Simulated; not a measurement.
# CdI2 (P-3m1): notebook

One crystal, CdI2, is run at these levels: PBE; tasks: single point.

Everything below comes from runs of the program. Logs are shortened: lines on timing, memory, paths and dates and some standing lists are left out, and cuts for length are marked.

## Step 1: The structure

Symmetry: P-3m1, No. 164, trigonal system. Conventional cell: a = 4.244 Å, b = 4.244 Å, c = 6.859 Å, α = 90.00°, β = 90.00°, γ = 120.00°. I (site symmetry 3m) is surrounded by 3 Cd at 2.99 Å. Cd (site symmetry -3m) is surrounded by 6 I at 2.99 Å.

## Step 2: Single point, PBE, 33.52 Å³/atom (volume scaled by 0.94)

input.yaml

```yaml
crystal:
  lattice:
    - [4.1573634454, 0.0, 0.0]
    - [-2.0786817227, 3.6003823565, 0.0]
    - [0.0, 0.0, 6.7189811197]
  atoms:
    - { symbol: I, position: [0.6666666667, 0.3333333333, 0.7508] }
    - { symbol: I, position: [0.3333333333, 0.6666666667, 0.2492] }
    - { symbol: Cd, position: [0.0, 0.0, 0.0] }
kpoints:
  mp_grid: { grid: [7, 7, 4] }
scf:
  occupations: { method: fermi_dirac, width: 0.05 }
hamiltonian:
  xc: pbe
  pseudopotentials: { kind: all_electron, lapw: { basis_error: 0.001 } }
output:
  forces: true
  stress: true
  eigenvalues: true
```

Potentials or basis: all-electron LAPW, scalar-relativistic.

Launch:

```
$ dft run input.yaml --threads 2 --pin off --max-ram 6144MiB --backend cpu --events-out ev --progress --plain --runs-dir out
```

Output:

```text
Warning: RAYON_NUM_THREADS=2 ignored (pool sized by the plan → 2); use --threads N
LAPW: plane waves up to 7.678 Å⁻¹, error target 1.0e-3 eV per atom; small_component_spin mean_spin; Cd in spheres of 1.487 Å, 20 of its electrons in bands, Dirac shells []; I in spheres of 1.440 Å, 25 of its electrons in bands, Dirac shells [] (how accurate: hamiltonian.pseudopotentials.lapw.basis_error, Limitations)
Engine: dft, x86_64-unknown-linux-gnu
Pseudopotentials: kind: all_electron
Pseudopotential: I, LAPW, valence charge 25, lapw/all_electron/scalar/gaussian/I, Koelling and Harmon's equation, gaussian nucleus
Pseudopotential: Cd, LAPW, valence charge 20, lapw/all_electron/scalar/gaussian/Cd, Koelling and Harmon's equation, gaussian nucleus
Functional definition: PBE
  parameter kappa = 0.804
  parameter beta = 0.06672455060314922
  exchange = pbe_x(kappa = kappa, mu = beta*pi^2/3)
  correlation = pbe_c(beta = beta)
Crystal: 3 atoms, lattice volume = 100.570 Å³
Basis set: ecut = 224.60141870523822 eV, 773 PW (Γ), exchange–correlation at level 2
Bands: 42, of which v1, the nominal top of the filled ones, is band 35 counted from 1 (34 counted from 0)
Symmetry: 12 space group operations
Space group: P-3m1 (ITA 164), of the structure as read, at distance tolerance 4.7e-5 Å
k-points: 28 of 196
Non-local potential: I, projectors of the file, none
Non-local potential: Cd, projectors of the file, none
Initial density: superposition of atomic densities (chi_scale 0.1, normalization cell, long waves kept (reshape's long-wave potential 0.23 eV rms))
Initial wavefunctions: plane waves of lowest kinetic energy (no species holds an atomic orbital)
Functional: x = pbe(κ = 0.804, μ = 0.2195149727645171), c = pbe(β = 0.06672455060314922)
iter 1 solved again at ethr=1.10e-3 eV; its pass at ethr=1.00e-1 eV (dr2=7.68e-1 eV) is discarded
SCF iter   1: F=—  HF=-539521.106898 eV  |F-HF|=—  |Δ(HF+E_count)|=         —  Δρ=1.69e-2  dr2=7.68e-1  ethr=1.10e-3  ⟨swp⟩=2.0  Hψ=7531  notcnv=0
preconditioner: auto → Resta (q_TF=auto, 2.568 Å⁻¹)  ε∞=3.5  [insulator: Δε(μ)=2.850 eV  Ē_g=11.903 eV  σ=0.050 eV  W_gap=1.00  n_scr=34 (ndim 8)  ℏωp=18.9 eV  f_vac=0.160  D(μ)=0.00/eV (n_scr^D=0)  ε∞_Penn≈3.5]
SCF iter   2: F=—  HF=-539520.831177 eV  |F-HF|=—  |Δ(HF+E_count)|=   2.76e-1  Δρ=7.91e-3  dr2=1.16e-1  ethr=1.10e-3  ⟨swp⟩=3.0  Hψ=3683  notcnv=0
SCF iter   3: F=—  HF=-539520.809619 eV  |F-HF|=—  |Δ(HF+E_count)|=   2.16e-2  Δρ=4.35e-3  dr2=3.60e-2  ethr=1.66e-4  ⟨swp⟩=2.0  Hψ=3423  notcnv=0
iter 4 solved again at ethr=4.58e-6 eV; its pass at ethr=5.15e-5 eV (dr2=3.20e-3 eV) is discarded
SCF iter   4: F=—  HF=-539520.804169 eV  |F-HF|=—  |Δ(HF+E_count)|=   5.45e-3  Δρ=1.39e-3  dr2=3.20e-3  ethr=4.58e-6  ⟨swp⟩=2.0  Hψ=5973  notcnv=0
SCF iter   5: F=—  HF=-539520.804976 eV  |F-HF|=—  |Δ(HF+E_count)|=   8.07e-4  Δρ=2.56e-4  dr2=1.03e-4  ethr=4.58e-6  ⟨swp⟩=2.0  Hψ=3419  notcnv=0
SCF iter   6: F=—  HF=-539520.805024 eV  |F-HF|=—  |Δ(HF+E_count)|=   4.81e-5  Δρ=1.11e-4  dr2=2.44e-5  ethr=1.47e-7  ⟨swp⟩=3.0  Hψ=3504  notcnv=0
SCF iter   7: F=—  HF=-539520.805030 eV  |F-HF|=—  |Δ(HF+E_count)|=   5.38e-6  Δρ=3.46e-5  dr2=1.56e-6  ethr=3.49e-8  ⟨swp⟩=3.0  Hψ=3462  notcnv=0
SCF iter   8: F=—  HF=-539520.805032 eV  |F-HF|=—  |Δ(HF+E_count)|=   2.86e-6  Δρ=7.16e-6  dr2=1.09e-7  ethr=2.23e-9  ⟨swp⟩=3.0  Hψ=3577  notcnv=0
SCF iter   9: F=-539520.805033 eV  HF=-539520.805033 eV  |F-HF|=3.47e-8  |Δ(HF+E_count)|=   2.95e-7  Δρ=2.35e-6  dr2=1.39e-8  ethr=1.56e-10  ⟨swp⟩=3.0  Hψ=3606  notcnv=0
SCF 1 converged in 9 iterations: F = -539520.805033 eV  dr2 = 1.39e-8
SCF converged after 9 iterations
Free energy (F): -539520.805033 eV
Harris-Foulkes:  -539520.805033 eV  (|F-HF|=3.47e-8)
Internal energy: -539520.805033 eV  (E = F + TS)
E sigma→0 (E₀):  -539520.805033 eV
Fermi energy:    9.918983 eV
--- Per-component energies (eV) ---
  E_band       = -3144.940215
  E_kinetic    = 569372.854265
  E_xc         = -14092.238620
  E_electrostatic = -1094801.420678  (all electrons and nuclei)
  E_smearing   = -0.000000  (= −TS)
  E_closure    = 0.000000  (closes the sum)
  E_atoms      = -539515.453651  (free atoms, spherical and without spin; not in F)
  Σ components = -539520.805033   (vs F -539520.805033, Δ=0.00e0)
  Basis errors (estimates in eV, not in F): energy 4.7e-4 per atom: plane waves 4.2e-4 (2.3e-4 summed), levels above the bands 6.6e-66, relativity 8.1e-8, radial functions 4.9e-5, core shells 6.8e-8; eigenvalues (radial functions only) 1.2e-6; not estimated: angular momenta, meshes, grids; target (lapw.basis_error) 1.0e-3; muffin-tin radii Cd 1.487 Å, I 1.440 Å
--- Forces (eV/Å), atoms counted from 1 ---
  atom   1  I     -0.00000000    -0.00000000    -0.50752634
  atom   2  I     -0.00000000     0.00000000     0.50752634
  atom   3  Cd     0.00000000    -0.00000000     0.00000000
  max |Σ_I F_I| component: 4.63e-18 eV/Å
--- Stress (GPa, compression-positive) ---
        4.584433      -0.000000      -0.000000
        0.000000       4.584433       0.000000
       -0.000000       0.000000       4.516757
  P = ⅓ Tr σ = 4.5619 GPa (45.619 kbar)
--- Band table (eV; the first three rows and the last of 28) ---
  k-point 0: bands = ["-165.4637", "-165.4637", "-112.4618", "-112.4618", "-112.4618", "-112.4618", "-112.4465", "-112.4465", "-92.9024", "-53.9774", "-53.9774", "-53.9707", "-35.2648", "-35.2648", "-35.2647", "-35.2647", "-35.2525", "-35.2525", "-35.2517", "-35.2517", "-35.2467", "-35.2464", "-3.7912", "-2.9469", "0.9113", "0.9113", "1.0444", "1.1553", "1.1553", "4.6188", "8.2942", "8.2942", "8.4921", "8.4944", "8.4944", "11.3751", "13.0693", "15.0232", "15.0232", "17.1047", "17.9295", "17.9295"]
  k-point 1: bands = ["-165.4637", "-165.4637", "-112.4618", "-112.4618", "-112.4618", "-112.4618", "-112.4465", "-112.4465", "-92.9024", "-53.9774", "-53.9774", "-53.9707", "-35.2648", "-35.2648", "-35.2647", "-35.2647", "-35.2524", "-35.2524", "-35.2518", "-35.2518", "-35.2467", "-35.2465", "-3.7124", "-3.0602", "0.9115", "0.9115", "1.0535", "1.1552", "1.1552", "4.9600", "7.7096", "8.2105", "8.2105", "8.5927", "8.5927", "12.0200", "13.1300", "14.9035", "14.9035", "16.9335", "17.3624", "17.5023"]
  k-point 2: bands = ["-165.4637", "-165.4637", "-112.4618", "-112.4618", "-112.4618", "-112.4618", "-112.4465", "-112.4465", "-92.9024", "-53.9774", "-53.9774", "-53.9707", "-35.2648", "-35.2648", "-35.2648", "-35.2648", "-35.2522", "-35.2522", "-35.2520", "-35.2520", "-35.2466", "-35.2465", "-3.5938", "-3.2122", "0.9118", "0.9118", "1.0619", "1.1551", "1.1551", "5.5141", "6.8455", "8.1572", "8.1572", "8.6608", "8.6608", "12.5770", "13.1725", "14.7945", "14.7945", "16.5082", "17.1789", "17.2396"]
  k-point 27: bands = ["-165.4637", "-165.4637", "-112.4618", "-112.4618", "-112.4618", "-112.4618", "-112.4465", "-112.4465", "-92.9024", "-53.9777", "-53.9776", "-53.9707", "-35.2644", "-35.2644", "-35.2641", "-35.2641", "-35.2524", "-35.2523", "-35.2523", "-35.2521", "-35.2461", "-35.2461", "-2.9503", "-2.9321", "1.0728", "1.1009", "1.1681", "1.2130", "1.2513", "4.6329", "5.6083", "5.8839", "6.3656", "8.2676", "8.3679", "12.2526", "14.1090", "14.4048", "15.8720", "16.3589", "17.3663", "17.3769"]
```

Run time: 19 s. Hardware: 2 threads of AMD EPYC 7R43 (Zen 3), shared host; peak memory 0.44 GiB.

What came out:

```
Free energy            : -539520.8050 eV
Pressure               : 4.6 GPa
Largest force          : 0.508 eV/Å
Band gap on the k mesh : 2.47 eV, indirect (least direct gap 2.79 eV)
```

Caveat: spin-orbit coupling is left out, which moves the levels of the heavy elements; an odd mesh through Γ misses points on the zone boundary, where band edges often lie; this functional lacks dispersion, which binds the layers, so the pressure and a relaxed spacing across them are unreliable.

## Step 3: Single point, PBE, 34.24 Å³/atom (volume scaled by 0.96)

input.yaml, as its differences from that of step 2:

```diff
@@ -2,5 +2,5 @@
   lattice:
-    - [4.1573634454, 0.0, 0.0]
-    - [-2.0786817227, 3.6003823565, 0.0]
-    - [0.0, 0.0, 6.7189811197]
+    - [4.1866416174, 0.0, 0.0]
+    - [-2.0933208087, 3.6257379972, 0.0]
+    - [0.0, 0.0, 6.7662994471]
   atoms:
```

Potentials or basis: all-electron LAPW, scalar-relativistic.

Launch:

```
$ dft run input.yaml --threads 2 --pin off --max-ram 6144MiB --backend cpu --events-out ev --progress --plain --runs-dir out
```

Run time: 19 s. Hardware: 2 threads of AMD EPYC 7R43 (Zen 3), shared host; peak memory 0.45 GiB.

Results (log left out):

| Quantity | Value |
| --- | --- |
| Free energy | -539520.8591 eV |
| Pressure | 3.6 GPa |
| Largest force | 0.368 eV/Å |
| Band gap on the k mesh | 2.45 eV, indirect (least direct gap 2.76 eV) |

Caveat: spin-orbit coupling is left out, which moves the levels of the heavy elements; an odd mesh through Γ misses points on the zone boundary, where band edges often lie; this functional lacks dispersion, which binds the layers, so the pressure and a relaxed spacing across them are unreliable.

## Step 4: Single point, PBE, 34.95 Å³/atom (volume scaled by 0.98)

input.yaml, as its differences from that of step 3:

```diff
@@ -2,5 +2,5 @@
   lattice:
-    - [4.1866416174, 0.0, 0.0]
-    - [-2.0933208087, 3.6257379972, 0.0]
-    - [0.0, 0.0, 6.7662994471]
+    - [4.2155159203, 0.0, 0.0]
+    - [-2.1077579601, 3.6507438771, 0.0]
+    - [0.0, 0.0, 6.8129650559]
   atoms:
```

Launch:

```
$ dft run input.yaml --threads 2 --pin off --max-ram 6144MiB --backend cpu --events-out ev --progress --plain --runs-dir out
```

Run time: 19 s. Hardware: 2 threads of AMD EPYC 7R43 (Zen 3), shared host; peak memory 0.44 GiB.

Results (log left out):

* Free energy: -539520.9005 eV
* Pressure: 2.7 GPa
* Largest force: 0.240 eV/Å
* Band gap on the k mesh: 2.44 eV, indirect (least direct gap 2.71 eV)

Caveat: spin-orbit coupling is left out, which moves the levels of the heavy elements; an odd mesh through Γ misses points on the zone boundary, where band edges often lie; this functional lacks dispersion, which binds the layers, so the pressure and a relaxed spacing across them are unreliable.

## Step 5: Single point, PBE, 35.66 Å³/atom

input.yaml, as its differences from that of step 4:

```diff
@@ -2,5 +2,5 @@
   lattice:
-    - [4.2155159203, 0.0, 0.0]
-    - [-2.1077579601, 3.6507438771, 0.0]
-    - [0.0, 0.0, 6.8129650559]
+    - [4.244, 0.0, 0.0]
+    - [-2.122, 3.6754118137, 0.0]
+    - [0.0, 0.0, 6.859]
   atoms:
```

Launch:

```
$ dft run input.yaml --threads 2 --pin off --max-ram 6144MiB --backend cpu --events-out ev --progress --plain --runs-dir out
```

It took 20 s on 2 threads of AMD EPYC 7R43 (Zen 3), shared host; peak memory 0.44 GiB.

The run converged. Its results:

- Free energy: -539520.9306 eV
- Pressure: 1.9 GPa
- Largest force: 0.122 eV/Å
- Band gap on the k mesh: 2.42 eV, indirect (least direct gap 2.63 eV)

Caveat: spin-orbit coupling is left out, which moves the levels of the heavy elements; an odd mesh through Γ misses points on the zone boundary, where band edges often lie; this functional lacks dispersion, which binds the layers, so the pressure and a relaxed spacing across them are unreliable.

## Step 6: Single point, PBE, 36.38 Å³/atom (volume scaled by 1.02)

input.yaml, as its differences from that of step 5:

```diff
@@ -2,5 +2,5 @@
   lattice:
-    - [4.244, 0.0, 0.0]
-    - [-2.122, 3.6754118137, 0.0]
-    - [0.0, 0.0, 6.859]
+    - [4.2721067794, 0.0, 0.0]
+    - [-2.1360533897, 3.6997529987, 0.0]
+    - [0.0, 0.0, 6.9044251649]
   atoms:
```

Potentials or basis: all-electron LAPW, scalar-relativistic.

Launch:

```
$ dft run input.yaml --threads 2 --pin off --max-ram 6144MiB --backend cpu --events-out ev --progress --plain --runs-dir out
```

It took 21 s on 2 threads of AMD EPYC 7R43 (Zen 3), shared host; peak memory 0.44 GiB.

It converged, with:

```
Free energy            : -539520.9506 eV
Pressure               : 1.1 GPa
Largest force          : 0.015 eV/Å
Band gap on the k mesh : 2.40 eV, indirect (least direct gap 2.56 eV)
```

Caveat: spin-orbit coupling is left out, which moves the levels of the heavy elements; an odd mesh through Γ misses points on the zone boundary, where band edges often lie; this functional lacks dispersion, which binds the layers, so the pressure and a relaxed spacing across them are unreliable.

## Step 7: Single point, PBE, 37.09 Å³/atom (volume scaled by 1.04)

input.yaml, as its differences from that of step 6:

```diff
@@ -2,5 +2,5 @@
   lattice:
-    - [4.2721067794, 0.0, 0.0]
-    - [-2.1360533897, 3.6997529987, 0.0]
-    - [0.0, 0.0, 6.9044251649]
+    - [4.2998485098, 0.0, 0.0]
+    - [-2.1499242549, 3.723778042, 0.0]
+    - [0.0, 0.0, 6.9492603508]
   atoms:
```

Launch:

```
$ dft run input.yaml --threads 2 --pin off --max-ram 6144MiB --backend cpu --events-out ev --progress --plain --runs-dir out
```

It took 16 s on 2 threads of AMD EPYC 7R43 (Zen 3), shared host; peak memory 0.43 GiB.

It converged, with:

```
Free energy            : -539520.9616 eV
Pressure               : 0.5 GPa
Largest force          : 0.084 eV/Å
Band gap on the k mesh : 2.36 eV, indirect (least direct gap 2.48 eV)
```

Caveat: spin-orbit coupling is left out, which moves the levels of the heavy elements; an odd mesh through Γ misses points on the zone boundary, where band edges often lie; this functional lacks dispersion, which binds the layers, so the pressure and a relaxed spacing across them are unreliable.

## Step 8: Single point, PBE, 37.80 Å³/atom (volume scaled by 1.06)

input.yaml, as its differences from that of step 7:

```diff
@@ -2,5 +2,5 @@
   lattice:
-    - [4.2998485098, 0.0, 0.0]
-    - [-2.1499242549, 3.723778042, 0.0]
-    - [0.0, 0.0, 6.9492603508]
+    - [4.3272368184, 0.0, 0.0]
+    - [-2.1636184092, 3.7474970129, 0.0]
+    - [0.0, 0.0, 6.993524349]
   atoms:
```

Launch:

```
$ dft run input.yaml --threads 2 --pin off --max-ram 6144MiB --backend cpu --events-out ev --progress --plain --runs-dir out
```

Run time: 17 s. Hardware: 2 threads of AMD EPYC 7R43 (Zen 3), shared host; peak memory 0.4 GiB.

The run converged. Its results:

| Property | Result |
| --- | --- |
| Free energy | -539520.9645 eV |
| Pressure | -0.1 GPa |
| Largest force | 0.175 eV/Å |
| Band gap on the k mesh | 2.30 eV, indirect (least direct gap 2.41 eV) |

Caveat: spin-orbit coupling is left out, which moves the levels of the heavy elements; an odd mesh through Γ misses points on the zone boundary, where band edges often lie; this functional lacks dispersion, which binds the layers, so the pressure and a relaxed spacing across them are unreliable.
